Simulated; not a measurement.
# ⁸⁵Rb nuclear quadrupole resonance in RbNaLi6Si2O8

Cell: a computed structure from the Materials Project (it need not be an observed phase).

```cif
data_RbNaLi6Si2O8
_symmetry_space_group_name_H-M 'C2/m'
_symmetry_Int_Tables_number 12
_cell_length_a 15.8739
_cell_length_b 6.3629
_cell_length_c 7.8866
_cell_angle_alpha 90.000
_cell_angle_beta 90.573
_cell_angle_gamma 90.000
loop_
_atom_site_label
_atom_site_type_symbol
_atom_site_symmetry_multiplicity
_atom_site_Wyckoff_symbol
_atom_site_fract_x
_atom_site_fract_y
_atom_site_fract_z
Rb Rb 4 i 0.7554 0.0000 0.5311
Na Na 4 g 0.5000 0.7519 0.0000
Li5 Li 4 i 0.3595 0.0000 0.1340
Li6 Li 8 j 0.5694 0.7541 0.6265
Li7 Li 8 j 0.3130 0.2421 0.8663
Li11 Li 4 i 0.0668 0.0000 0.2826
Si17 Si 4 i 0.1460 0.0000 0.8596
Si19 Si 4 i 0.5707 0.0000 0.2917
O21 O 8 j 0.6952 0.2808 0.8045
O22 O 8 j 0.5992 0.2189 0.3906
O24 O 4 i 0.1304 0.0000 0.0673
O26 O 4 i 0.0530 0.0000 0.7611
O27 O 4 i 0.4678 0.0000 0.2559
O28 O 4 i 0.3835 0.0000 0.8969
```

One atom of each set is listed; the run and its k-mesh use a cell of 36 atoms with edges of 8.55, 8.55, 7.89 Å.

Computed with an electronic-structure code: DFT, r2SCAN, plane waves and PAW, scalar-relativistic, 500 eV cutoff, Γ-centred 4×4×3 k-points, Fermi–Dirac smearing 0.02 eV.

⁸⁵Rb: I = 5/2, Q = 276.0 mb (year-2017 value). Static lattice, zero field.

(1) Predict the zero-field ⁸⁵Rb lines of each site.

(2) And for 87Rb (I = 3/2, Q = 133.5 mb) on Rb?

Results:

(1) For I = 5/2 and η = 0 the lines are 3|C_Q|/20 and twice that; η pulls their ratio below 2.

```json
{"site": "Rb", "atoms": "2", "V_zz (10²¹ V/m²)": "2.68", "C_Q (MHz)": "17.9", "η": "0.41", "line frequencies (MHz)": "3.13, 5.20"}
```

(2) C_Q scales with Q to 8.65 MHz, with lines at 4.44 MHz.

The largest force is 0.5 eV/Å, so the atoms aren't at the calculated equilibrium and relaxing them would move these values. Without spin–orbit coupling (the program notes it for Rb) the gradients can shift by some per cent, and by up to a factor of two, as the program warns.

The run took 3.6 min of wall time (3.6 min of CPU time) and 2.1 GiB at its peak, on 1 thread of Arm Neoverse V1 (aarch64; 8 cores open to the job, memory cap 2.5 GiB, no GPU), a shared host with a load of 0.6 a core.
